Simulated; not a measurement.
# MnHg: strain energy, fitted

MnHg, Pm-3m, a = 3.324 Å. The structure is a COD entry; whether it is the stable form wasn't checked. The program: PBE, PAW, 420 eV, Γ-centred 16×16×16 mesh on 2 atoms, Gaussian smearing 0.10 eV; collinear spin, largest moment 3.9 μB. Series: biaxial strain in the a-b plane, c and atoms relaxed; x is the strain in per cent. y is the free energy over the unstrained cell, V0 = 18.368 Å³/atom.

| x (%) | y (meV/atom) |
| --- | --- |
| -4.5 | 2.89 |
| -3.0 | ? |
| -1.5 | 0.83 |
| 0.0 | 0.00 |
| 1.5 | 1.22 |
| 3.0 | 4.53 |
| 4.5 | 11.09 |

Task: Fit y = c2 x² + c3 x³ to the other rows, turn c2 into a modulus, and predict the missing energy.

Result: Least squares on the rows shown. y = 0.3484 x² + 0.04529 x³. In eV per unit strain² c2 is 3.484; M is the biaxial modulus (E = M V0 ε²): 3.484 × 160.2 / (18.368) = 30 GPa. With a term in x⁴ added, the coefficient of x² becomes 0.4077, 17 % more, which shows how far this figure hangs on the form. At x = -3.0 the fit asked for gives 1.91 meV/atom. The run gave 2.05 meV/atom, so the fit is 0.14 meV/atom too low, within the rms miss on the fitted rows (0.18 meV/atom).

Only parallel moments were tried here. Spin–orbit coupling is left out, which can shift energies with elements as heavy as these.

Wall times with 2 atoms in the input, where recorded: PBE single point, 18 s; PBE cell relaxation (6 runs), 2.7 to 4.7 min each. They ran on one thread of Arm Neoverse V2. Each time covers all that its run computed. The hosts were shared, so the times are rough. The program was a development build.
